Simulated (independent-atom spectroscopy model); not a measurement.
# Neutron scattering length density of SbO₂

Material: SbO₂, density 6.723 g/cm³ (from a cell in the Crystallography Open Database). Computed from tabulated neutron scattering lengths and cross sections; absorption goes as the wavelength, and magnetic scattering is left out.

Wavelength 1.798 Å.

- Scattering length density: 4.52 × 10⁻⁶ Å⁻²
- Critical q: 0.0151 Å⁻¹
- Absorption coefficient: 0.129 cm⁻¹
- Incoherent coefficient: 0 cm⁻¹
- N × coherent cross section (no crystal structure): 0.326 cm⁻¹
- 1/e length, absorption and incoherent: 77.3 mm
- X-ray scattering length density at Cu Kα (rₑNΣf₁, Henke): 49.8 × 10⁻⁶ Å⁻²
